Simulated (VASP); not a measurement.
Crystal: TaS2.

```
Ta S
1.0
     3.31400    0.00000    0.00000
    -1.65700    2.87001    0.00000
     0.00000    0.00000   12.09700
Ta S
2 4
Direct
  0.00000 0.00000 0.25000
  0.00000 0.00000 0.75000
  0.33333 0.66667 0.12120
  0.66667 0.33333 0.62120
  0.33333 0.66667 0.37880
  0.66667 0.33333 0.87880
```

- Program: VASP 6.6.1
- Task: relaxation of cell and atoms
- Functional: PBE
- Dispersion: D3(BJ)
- Potentials or basis: VASP PAW PBE potentials, release 64 (Ta_pv, S)
- Cutoff: 600 eV
- k mesh: 9 × 9 × 3
- Occupations: gaussian, width 0.03 eV
- Spin: no spin polarisation

At the start: pressure -0.6 GPa; volume 19.18 Å³/atom.

Where does the relaxation end?

Over 8 steps the energy falls by 3.7 meV/atom and the volume is 18.41 Å³/atom (-4.0 %); space group P6_3/mmc (No. 194, to 0.05 Å).

Step by step:
| step | energy change (eV) | largest force (eV/Å) | pressure (GPa) | volume (Å³) |
| --- | --- | --- | --- | --- |
| 1 | 0.0000 | 0.1452 | -0.61 | 115.06 |
| 2 | -0.0054 | 0.1338 | 0.20 | 113.85 |
| 3 | -0.0055 | 0.1330 | 0.29 | 113.70 |
| 4 | -0.0094 | 0.0086 | -0.38 | 113.53 |
| 5 | -0.0096 | 0.0582 | -0.65 | 113.47 |
| 6 | -0.0119 | 0.0526 | -0.59 | 113.17 |
| 7 | -0.0175 | 0.0366 | -0.40 | 112.26 |
| 8 | -0.0219 | 0.0092 | 0.03 | 110.45 |

Final structure:
```yaml
crystal:
  lattice:
    - [3.29770, 0.00000, 0.00000]
    - [-1.64885, 2.85589, 0.00000]
    - [0.00000, 0.00000, 11.72766]
  atoms:
    - { symbol: Ta, position: [0.00000, 0.00000, 0.25000] }
    - { symbol: Ta, position: [0.00000, 0.00000, 0.75000] }
    - { symbol: S, position: [0.33333, 0.66667, 0.11629] }
    - { symbol: S, position: [0.66667, 0.33333, 0.61629] }
    - { symbol: S, position: [0.33333, 0.66667, 0.38371] }
    - { symbol: S, position: [0.66667, 0.33333, 0.88371] }
```

The PBE+D3(BJ) cell relaxation behind this (6 atoms in its input) needed 1.8 min of wall time on 2 MPI ranks of Intel Xeon 6975P-C (Granite Rapids). Command: `mpirun -np 2 vasp_std > vasp.out`. The host was shared with other jobs, which can slow a run.
